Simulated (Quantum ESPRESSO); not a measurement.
# SiRu (Pm-3m) in Quantum ESPRESSO: notebook

One crystal, SiRu, is run at these levels: PBEsol; tasks: relaxation of cell and atoms.

All numbers are computed with Quantum ESPRESSO 7.5; they aren't measurements. Logs are shortened: lines on timing, memory, paths and dates and some standing lists are left out, and cuts for length are marked.

### Step 1. The structure

The structure is cubic, space group Pm-3m (No. 221). Conventional cell: a = 2.916 Å, b = 2.916 Å, c = 2.916 Å, α = 90.00°, β = 90.00°, γ = 90.00°. Ru (site symmetry m-3m) has 8 Si at 2.53 Å as nearest neighbours. Si (site symmetry m-3m) is surrounded by 8 Ru at 2.53 Å.

The cell comes from a database or a generator and needn't be the stable form of this composition.

### Step 2. Relaxation of cell and atoms, PBEsol, target pressure 5 GPa, at which the enthalpy is minimised

Contents of pw.in:

```
&CONTROL
  calculation = 'vc-relax'
  prefix = 'pwscf'
  outdir = './tmp'
  pseudo_dir = './pseudo'
  tprnfor = .true.
  tstress = .true.
  disk_io = 'low'
  nstep = 40
  forc_conv_thr = 0.0004
  etot_conv_thr = 1d-05
/
&SYSTEM
  ibrav = 0
  nat = 2
  ntyp = 2
  ecutwfc = 69
  ecutrho = 506
  nbnd = 16
  input_dft = 'pbesol'
  occupations = 'smearing'
  smearing = 'fd'
  degauss = 0.00367493
/
&ELECTRONS
  conv_thr = 4d-10
  electron_maxstep = 120
  mixing_beta = 0.5
/
&IONS
  ion_dynamics = 'bfgs'
/
&CELL
  cell_dynamics = 'bfgs'
  press = 50
  press_conv_thr = 0.3
/
ATOMIC_SPECIES
Ru   101.0700 Ru_ONCV_PBE-1.0.oncvpsp.upf
Si    28.0850 Si.pbe-n-rrkjus_psl.1.0.0.UPF
CELL_PARAMETERS bohr
   5.5106758377    0.0000000000    0.0000000000
   0.0000000000    5.5106758377    0.0000000000
   0.0000000000    0.0000000000    5.5106758377
ATOMIC_POSITIONS bohr
Ru     0.0000000000    0.0000000000    0.0000000000
Si     2.7553379189    2.7553379189    2.7553379189
K_POINTS automatic
9 9 9 0 0 0
```

Potentials or basis: SSSP 1.3 efficiency PBE.

The run is started by

```console
OMP_NUM_THREADS=1 pw.x -in pw.in > pw.out
```

pw.out:

```text
This program is part of the open-source Quantum ESPRESSO suite
     for quantum simulation of materials; please cite
         "P. Giannozzi et al., J. Phys.:Condens. Matter 21 395502 (2009);
         "P. Giannozzi et al., J. Phys.:Condens. Matter 29 465901 (2017);
         "P. Giannozzi et al., J. Chem. Phys. 152 154105 (2020);
     in publications or presentations arising from this work. More details at

     IMPORTANT: XC functional enforced from input :
     Exchange-correlation= PBESOL
                           (   1   4  10   8   0   0   0)
     Any further DFT definition will be discarded
     Please, verify this is what you really want

     Message from routine setup:
     using ibrav=0 with symmetry is DISCOURAGED, use correct ibrav instead

     G-vector sticks info
     --------------------
     sticks:   dense  smooth     PW     G-vecs:    dense   smooth      PW
     Sum        1225     673    197                32231    13037    2109

     Using Slab Decomposition

     bravais-lattice index     =            0
     lattice parameter (alat)  =       5.5107  a.u.
     unit-cell volume          =     167.3457 (a.u.)^3
     number of atoms/cell      =            2
     number of atomic types    =            2
     number of electrons       =        20.00
     number of Kohn-Sham states=           16
     kinetic-energy cutoff     =      69.0000  Ry
     charge density cutoff     =     506.0000  Ry
     scf convergence threshold =      4.0E-10
     mixing beta               =       0.5000
     number of iterations used =            8  plain     mixing
     energy convergence thresh.=      1.0E-05
     force convergence thresh. =      4.0E-04
     press convergence thresh. =      3.0E-01
     Exchange-correlation= PBESOL
                           (   1   4  10   8   0   0   0)
     nstep                     =           40

     celldm(1)=   5.510676  celldm(2)=   0.000000  celldm(3)=   0.000000
     celldm(4)=   0.000000  celldm(5)=   0.000000  celldm(6)=   0.000000

     crystal axes: (cart. coord. in units of alat)
               a(1) = (   1.000000   0.000000   0.000000 )
               a(2) = (   0.000000   1.000000   0.000000 )
               a(3) = (   0.000000   0.000000   1.000000 )

     reciprocal axes: (cart. coord. in units 2 pi/alat)
               b(1) = (  1.000000  0.000000  0.000000 )
               b(2) = (  0.000000  1.000000  0.000000 )
               b(3) = (  0.000000  0.000000  1.000000 )

     PseudoPot. # 1 for Ru read from file:
     Ru_ONCV_PBE-1.0.oncvpsp.upf
     Pseudo is Norm-conserving, Zval = 16.0
     Generated using ONCVPSP code by D. R. Hamann
     Using radial grid of 1458 points,  6 beta functions with:
                l(1) =   0
                l(2) =   0
                l(3) =   1
                l(4) =   1
                l(5) =   2
                l(6) =   2

     PseudoPot. # 2 for Si read from file:
     Si.pbe-n-rrkjus_psl.1.0.0.UPF
     Pseudo is Ultrasoft + core correction, Zval =  4.0
     Generated using "atomic" code by A. Dal Corso  v.5.1
     Using radial grid of 1141 points,  6 beta functions with:
                l(1) =   0
                l(2) =   0
                l(3) =   1
                l(4) =   1
                l(5) =   2
                l(6) =   2
     Q(r) pseudized with 0 coefficients

     atomic species   valence    mass     pseudopotential
     Ru               16.00   101.07000     Ru( 1.00)
     Si                4.00    28.08500     Si( 1.00)

     48 Sym. Ops., with inversion, found

   Cartesian axes

     site n.     atom                  positions (alat units)
         1        Ru     tau(   1) = (   0.0000000   0.0000000   0.0000000  )
         2        Si     tau(   2) = (   0.5000000   0.5000000   0.5000000  )

     number of k points=    35  Fermi-Dirac smearing, width (Ry)=  0.0037
                       cart. coord. in units 2pi/alat
        k(    1) = (   0.0000000   0.0000000   0.0000000), wk =   0.0027435
        k(    2) = (   0.0000000   0.0000000   0.1111111), wk =   0.0164609
        k(    3) = (   0.0000000   0.0000000   0.2222222), wk =   0.0164609
        k(    4) = (   0.0000000   0.0000000   0.3333333), wk =   0.0164609
        k(    5) = (   0.0000000   0.0000000   0.4444444), wk =   0.0164609
        k(    6) = (   0.0000000   0.1111111   0.1111111), wk =   0.0329218
[... 27 lines left out ...]
        k(   34) = (   0.3333333   0.4444444   0.4444444), wk =   0.0658436
        k(   35) = (   0.4444444   0.4444444   0.4444444), wk =   0.0219479

     Dense  grid:    32231 G-vectors     FFT dimensions: (  40,  40,  40)

     Smooth grid:    13037 G-vectors     FFT dimensions: (  30,  30,  30)

     Initial potential from superposition of free atoms

     starting charge      19.9989, renormalised to      20.0000
     Starting wfcs are   14 randomized atomic wfcs +    2 random wfcs

     Self-consistent Calculation

     iteration #  1     ecut=    69.00 Ry     beta= 0.50
     Davidson diagonalization with overlap
     ethr =  1.00E-02,  avg # of iterations =  4.0

     Threshold (ethr) on eigenvalues was too large:
     Diagonalizing with lowered threshold

     Davidson diagonalization with overlap
     ethr =  2.59E-04,  avg # of iterations =  1.8
[... 263 lines left out ...]
     Computing stress (Cartesian axis) and pressure

          total   stress  (Ry/bohr**3)                   (kbar)     P=      -15.30
  -0.00010404   0.00000000   0.00000000          -15.30        0.00        0.00
   0.00000000  -0.00010404   0.00000000            0.00      -15.30        0.00
   0.00000000   0.00000000  -0.00010404            0.00        0.00      -15.30

     BFGS Geometry Optimization
     Energy error            =      2.5E-03 Ry
     Gradient error          =      0.0E+00 Ry/Bohr
     Cell gradient error     =      6.5E+01 kbar

     number of scf cycles    =   1
     number of bfgs steps    =   0

     enthalpy           new  =    -199.7756074814 Ry

     new trust radius        =       0.0287140583 bohr
     new conv_thr            =       0.0000000004 Ry
[... 263 lines left out ...]
     Energy error            =      6.6E-04 Ry
     Gradient error          =      0.0E+00 Ry/Bohr
     Cell gradient error     =      3.3E+01 kbar

     number of scf cycles    =   2
     number of bfgs steps    =   1

     enthalpy           old  =    -199.7756074814 Ry
     enthalpy           new  =    -199.7762628345 Ry

     CASE: enthalpy          _new < enthalpy          _old

     new trust radius        =       0.0094682358 bohr
     new conv_thr            =            4.0E-12 Ry

     new unit-cell volume =    163.64903 a.u.^3 (    24.25028 Ang^3 )
     density =      8.84389 g/cm^3

CELL_PARAMETERS (bohr)
   5.469796220   0.000000000   0.000000000
   0.000000000   5.469796220   0.000000000
   0.000000000   0.000000000   5.469796220
[... 268 lines left out ...]
     Energy error            =      1.9E-04 Ry
     Gradient error          =      0.0E+00 Ry/Bohr
     Cell gradient error     =      1.1E+00 kbar

     number of scf cycles    =   3
     number of bfgs steps    =   2

     enthalpy           old  =    -199.7762628345 Ry
     enthalpy           new  =    -199.7764577694 Ry

     CASE: enthalpy          _new < enthalpy          _old

     new trust radius        =       0.0003159687 bohr
     new conv_thr            =            4.0E-12 Ry

     new unit-cell volume =    163.58841 a.u.^3 (    24.24130 Ang^3 )
     density =      8.84717 g/cm^3

CELL_PARAMETERS (bohr)
   5.469120715   0.000000000   0.000000000
   0.000000000   5.469120715   0.000000000
   0.000000000   0.000000000   5.469120715
[... 249 lines left out ...]
          total   stress  (Ry/bohr**3)                   (kbar)     P=       49.97
   0.00033970   0.00000000   0.00000000           49.97        0.00        0.00
   0.00000000   0.00033970   0.00000000            0.00       49.97        0.00
   0.00000000   0.00000000   0.00033970            0.00        0.00       49.97

     Energy error            =      2.4E-07 Ry
     Gradient error          =      0.0E+00 Ry/Bohr
     Cell gradient error     =      2.8E-02 kbar

     bfgs converged in   4 scf cycles and   3 bfgs steps
     (criteria: energy <  1.0E-05 Ry, force <  4.0E-04 Ry/Bohr, cell <  3.0E-01 kbar)

     End of BFGS Geometry Optimization

     Final enthalpy           =    -199.7764580110 Ry

Begin final coordinates
     new unit-cell volume =    163.58841 a.u.^3 (    24.24130 Ang^3 )
     density =      8.84717 g/cm^3

CELL_PARAMETERS (bohr)
   5.469120715   0.000000000   0.000000000
   0.000000000   5.469120715   0.000000000
   0.000000000   0.000000000   5.469120715

ATOMIC_POSITIONS (bohr)
Ru               0.0000000000        0.0000000000        0.0000000000
Si               2.7345603577        2.7345603577        2.7345603577
End final coordinates

     Final scf calculation at the relaxed structure.
     The G-vectors are recalculated for the final unit cell
     Results may differ from those at the preceding step.

     G-vector sticks info
     --------------------
     sticks:   dense  smooth     PW     G-vecs:    dense   smooth      PW
     Sum        1201     665    197                31439    12797    2109

     Using Slab Decomposition

     bravais-lattice index     =            0
     lattice parameter (alat)  =       5.5107  a.u.
     unit-cell volume          =     163.5884 (a.u.)^3
     number of atoms/cell      =            2
     number of atomic types    =            2
     number of electrons       =        20.00
     number of Kohn-Sham states=           16
     kinetic-energy cutoff     =      69.0000  Ry
     charge density cutoff     =     506.0000  Ry
     scf convergence threshold =      4.0E-12
     mixing beta               =       0.5000
     number of iterations used =            8  plain     mixing
     press convergence thresh. =      3.0E-01
     Exchange-correlation= PBESOL
                           (   1   4  10   8   0   0   0)

     celldm(1)=   5.510676  celldm(2)=   0.000000  celldm(3)=   0.000000
     celldm(4)=   0.000000  celldm(5)=   0.000000  celldm(6)=   0.000000

     crystal axes: (cart. coord. in units of alat)
               a(1) = (   0.992459   0.000000   0.000000 )
               a(2) = (   0.000000   0.992459   0.000000 )
               a(3) = (   0.000000   0.000000   0.992459 )

     reciprocal axes: (cart. coord. in units 2 pi/alat)
               b(1) = (  1.007598  0.000000  0.000000 )
               b(2) = (  0.000000  1.007598  0.000000 )
               b(3) = (  0.000000  0.000000  1.007598 )

     PseudoPot. # 1 for Ru read from file:
     Ru_ONCV_PBE-1.0.oncvpsp.upf
     Pseudo is Norm-conserving, Zval = 16.0
     Generated using ONCVPSP code by D. R. Hamann
     Using radial grid of 1458 points,  6 beta functions with:
                l(1) =   0
                l(2) =   0
                l(3) =   1
                l(4) =   1
                l(5) =   2
                l(6) =   2

     PseudoPot. # 2 for Si read from file:
     Si.pbe-n-rrkjus_psl.1.0.0.UPF
     Pseudo is Ultrasoft + core correction, Zval =  4.0
     Generated using "atomic" code by A. Dal Corso  v.5.1
     Using radial grid of 1141 points,  6 beta functions with:
                l(1) =   0
                l(2) =   0
                l(3) =   1
                l(4) =   1
                l(5) =   2
                l(6) =   2
     Q(r) pseudized with 0 coefficients

     atomic species   valence    mass     pseudopotential
     Ru               16.00   101.07000     Ru( 1.00)
     Si                4.00    28.08500     Si( 1.00)

     48 Sym. Ops., with inversion, found

   Cartesian axes

     site n.     atom                  positions (alat units)
         1        Ru     tau(   1) = (   0.0000000   0.0000000   0.0000000  )
         2        Si     tau(   2) = (   0.4962296   0.4962296   0.4962296  )

     number of k points=    35  Fermi-Dirac smearing, width (Ry)=  0.0037
                       cart. coord. in units 2pi/alat
        k(    1) = (   0.0000000   0.0000000   0.0000000), wk =   0.0027435
        k(    2) = (   0.0000000   0.0000000   0.1119553), wk =   0.0164609
        k(    3) = (   0.0000000   0.0000000   0.2239107), wk =   0.0164609
        k(    4) = (   0.0000000   0.0000000   0.3358660), wk =   0.0164609
        k(    5) = (   0.0000000   0.0000000   0.4478214), wk =   0.0164609
        k(    6) = (   0.0000000   0.1119553   0.1119553), wk =   0.0329218
[... 27 lines left out ...]
        k(   34) = (   0.3358660   0.4478214   0.4478214), wk =   0.0658436
        k(   35) = (   0.4478214   0.4478214   0.4478214), wk =   0.0219479

     Dense  grid:    31439 G-vectors     FFT dimensions: (  40,  40,  40)

     Smooth grid:    12797 G-vectors     FFT dimensions: (  30,  30,  30)

     Initial potential from superposition of free atoms

     starting charge      19.9989, renormalised to      20.0000
     Starting wfcs are   14 randomized atomic wfcs +    2 random wfcs

     Self-consistent Calculation

     iteration #  1     ecut=    69.00 Ry     beta= 0.50
     Davidson diagonalization with overlap
     c_bands:  1 eigenvalues not converged
     ethr =  1.00E-06,  avg # of iterations = 10.9

     total energy              =    -199.82421536 Ry
     estimated scf accuracy    <       0.04794159 Ry

     iteration #  2     ecut=    69.00 Ry     beta= 0.50
     Davidson diagonalization with overlap
     ethr =  2.40E-04,  avg # of iterations =  1.9

     total energy              =    -199.82836093 Ry
     estimated scf accuracy    <       0.01913654 Ry
[... 260 lines left out ...]
     Computing stress (Cartesian axis) and pressure

          total   stress  (Ry/bohr**3)                   (kbar)     P=       49.90
   0.00033921   0.00000000   0.00000000           49.90        0.00        0.00
   0.00000000   0.00033921   0.00000000            0.00       49.90        0.00
   0.00000000   0.00000000   0.00033921            0.00        0.00       49.90

=------------------------------------------------------------------------------=
   JOB DONE.
=------------------------------------------------------------------------------=
```

Wall time 55 s (1 thread of Arm Neoverse V2, shared host); peak memory 0.16 GiB.

What came out:

```
Free energy                                            : -2718.8536 eV
Relaxed volume                                         : 12.12 Å³/atom
Relaxed cell                                           : a = 2.894 Å, b = 2.894 Å, c = 2.894 Å, α = 90.00°, β = 90.00°, γ = 90.00°
Space group after relaxing (to 0.05 Å)                 : Pm-3m (No. 221)
Energy change on relaxing (the enthalpy is what falls) : +2.9 meV/atom
Ionic steps                                            : 4
Pressure after relaxing                                : 5.0 GPa
Band gap on the k mesh                                 : none (metal or under the smearing width)
```

Step by step:
```tsv
step	energy change (eV)	largest force (eV/Å)	pressure (GPa)	volume (Å³)
1	0.0000	0.0000	-1.53	24.80
2	0.0166	0.0000	8.31	23.98
3	0.0055	0.0000	4.89	24.25
4	0.0058	0.0000	5.00	24.24
```

Final structure:
```cif
data_structure
_symmetry_space_group_name_H-M 'P 1'
_symmetry_Int_Tables_number 1
_cell_length_a 2.8941
_cell_length_b 2.8941
_cell_length_c 2.8941
_cell_angle_alpha 90.000
_cell_angle_beta 90.000
_cell_angle_gamma 90.000
_cell_volume 24.24
loop_
_atom_site_label
_atom_site_type_symbol
_atom_site_fract_x
_atom_site_fract_y
_atom_site_fract_z
_atom_site_occupancy
Ru1 Ru 0.00000 0.00000 0.00000 1
Si1 Si 0.50000 0.50000 0.50000 1
```

Levels at points of the mesh, in eV from the Fermi level:
```tsv
k point	band 6	band 7	band 8	band 9	band 10	band 11	band 12	band 13	band 14	band 15
(0.00, 0.00, 0.00)	-5.43	-5.43	-0.99	-0.99	-0.99	2.68	2.68	2.68	9.47	9.47
```

Caveat: the potentials were made for another functional, which shifts forces and pressure.

### Step 3. Relaxation of cell and atoms, PBEsol, target pressure 10 GPa, at which the enthalpy is minimised

Changes to pw.in since step 2:

```diff
@@ -34,3 +34,3 @@
   cell_dynamics = 'bfgs'
-  press = 50
+  press = 100
   press_conv_thr = 0.3
```

Potentials or basis: SSSP 1.3 efficiency PBE.

The run is started by

```console
OMP_NUM_THREADS=1 pw.x -in pw.in > pw.out
```

Wall time 56 s (1 thread of Arm Neoverse V2, shared host); peak memory 0.16 GiB.

Results (log left out):

```
Free energy                                            : -2718.8355 eV
Relaxed volume                                         : 11.93 Å³/atom
Relaxed cell                                           : a = 2.879 Å, b = 2.879 Å, c = 2.879 Å, α = 90.00°, β = 90.00°, γ = 90.00°
Space group after relaxing (to 0.05 Å)                 : Pm-3m (No. 221)
Energy change on relaxing (the enthalpy is what falls) : +11.9 meV/atom
Ionic steps                                            : 4
Pressure after relaxing                                : 10.0 GPa
Band gap on the k mesh                                 : none (metal or under the smearing width)
```

Step by step:
```csv
step,energy change (eV),largest force (eV/Å),pressure (GPa),volume (Å³)
1,0.0000,0.0000,-1.53,24.80
2,0.0643,0.0000,16.85,23.37
3,0.0222,0.0000,9.63,23.88
4,0.0238,0.0000,9.99,23.85
```

Final structure:
```
Ru Si
1.0
     2.87867    0.00000    0.00000
     0.00000    2.87867    0.00000
     0.00000    0.00000    2.87867
Ru Si
1 1
Direct
  0.00000 0.00000 0.00000
  0.50000 0.50000 0.50000
```

Levels at points of the mesh, in eV from the Fermi level:
| k point | band 8 | band 9 | band 10 | band 11 | band 12 | band 13 |
| --- | --- | --- | --- | --- | --- | --- |
| (0.00, 0.00, 0.00) | -1.02 | -1.02 | -1.02 | 2.70 | 2.70 | 2.70 |

Caveat: the potentials were made for another functional, which shifts forces and pressure.
